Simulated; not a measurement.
CdS: the effect of functional

The system is CdS.

```
CELL_PARAMETERS angstrom
0.00000 2.77148 2.77148
2.77148 0.00000 2.77148
2.77148 2.77148 0.00000
ATOMIC_POSITIONS crystal
Cd 0.00000 0.00000 0.00000
S 0.50000 0.50000 0.50000
```

Measurements of this composition are mostly on another form, of space group No. 186.

The cell isn't the ideal one: volume scaled by 1.02.

Alike in all runs:

```yaml
Program: an electronic-structure code
Task: single point
Potentials_or_basis: all-electron LAPW, scalar-relativistic
Cutoff: 202 eV (chosen from the basis error)
Basis_error_allowed: 0.001 eV/atom
k_mesh: 8 × 8 × 8
Occupations: fermi-dirac, width 0.05 eV
Spin: no spin polarisation
```

| functional | gap on the mesh (eV) | pressure (GPa) |
| --- | --- | --- |
| LDA | none | -7.9 |
| PBEsol | ? | ? |
| r2SCAN | 0.75 | -3.6 |

**Question.** What does the run with functional PBEsol give?

**Answer.** gap on the mesh 0.15 eV; pressure -5.6 GPa.

A k mesh can miss the band edges.

A gap of «none» marks a metal or a gap under the smearing width.

Runs at the PBE level aren't shown here.

Wall-clock times with 2 atoms in the input: LDA single point, 2.8 s; PBEsol single point, 3.2 s; r2SCAN single point, 4.2 s. They ran on one thread of Intel Xeon 6975P-C (Granite Rapids). The times give a sense of scale, and aren't a controlled comparison. The hosts were shared, so the times are rough. The program was a development build.
